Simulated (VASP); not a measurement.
Runs of VASP 6.6.1 on Cu2O (Cuprite). The structure is cubic, space group Pn-3m (No. 224). Conventional cell: a = 4.260 Å, b = 4.260 Å, c = 4.260 Å, α = 90.00°, β = 90.00°, γ = 90.00°. Cu (site symmetry -3m) has 2 O at 1.84 Å as nearest neighbours. O (site symmetry -43m) is surrounded by 4 Cu at 1.84 Å. 

| task | level | cell | cutoff (eV) | gap on the mesh (eV) | pressure (GPa) | relaxed volume (Å³/atom) |
| --- | --- | --- | --- | --- | --- | --- |
| band structure | revPBE | as given | 520 | 0.54 | (a) | - |
| band structure | AM05 | as given | 520 | (b) | - | - |
| relaxation of cell and atoms | AM05 | relaxed | 600 | 0.55 | 0.0 | 12.67 |
| band structure | BLYP | as given | 520 | 0.67 | 9.7 | - |
| relaxation of cell and atoms | revPBE | relaxed | 600 | 0.41 | 0.0 | 13.69 |
| relaxation of cell and atoms | PW91 | relaxed | 600 | 0.49 | 0.0 | 13.29 |
| band structure | PW91 | as given | 520 | 0.56 | - | - |
| relaxation of cell and atoms | BLYP | relaxed | 600 | 0.49 | 0.0 | 13.98 |

Alike in all rows: potentials or basis VASP PAW PBE potentials, release 64 (Cu, O); no spin polarisation; k mesh 6 × 6 × 6; smearing fermi-dirac 0.05 eV.

**Question.** Estimate the missing entries.

**Answer.** (a) 7.0; (b) 0.51.

Caveats: the PAW data sets were made with another functional, which shifts forces and pressure a little.

A k mesh can miss the band edges.

Runs at the PBE level aren't shown here.

Cost: 8 timed runs behind this (inputs of 6 atoms) took 52 s to 2.1 min of wall time each (median 83 s), on one MPI rank of Intel Xeon 6975P-C (Granite Rapids). For example: PW91 band structure, 52 s; revPBE band structure, 72 s; BLYP band structure, 78 s; AM05 cell relaxation, 88 s; AM05 band structure, 1.8 min; BLYP cell relaxation, 2.1 min. The times give a sense of scale, and aren't a controlled comparison. The hosts were shared, so the times are rough.
